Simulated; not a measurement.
Here is a calculation.

Contents of input.yaml:

```yaml
crystal:
  lattice:
    - [0.0, 2.675, 2.855]
    - [2.515, 0.0, 2.855]
    - [2.515, 2.675, 0.0]
  atoms:
    - { symbol: Cl, position: [0.5, 0.5, 0.5] }
    - { symbol: H, position: [0.0, 0.0, 0.0] }
hamiltonian:
  xc: pbe
  pseudopotentials: { kind: paw }
kpoints:
  mp_grid: { grid: [9, 9, 9] }
scf:
  occupations: { method: fermi_dirac, width: 0.05 }
output:
  forces: true
  stress: true
  eigenvalues: true
```

Potentials or basis: built-in PAW.

Run with:

```bash
$ dft run input.yaml --threads 2 --pin off --max-ram 5120MiB --backend cpu --events-out ev --progress --plain --runs-dir out
```

(1) Predict the pressure.

(2) Estimate the band gap on the k mesh.

Answers

(1) -9.2 GPa.

(2) none (metal or under the smearing width).

The PBE single point behind this (2 atoms in its input) needed 1.6 s on 2 threads of Arm Neoverse V1, with a peak memory of 0.31 GiB. The host was shared with other jobs. The program was a development build.
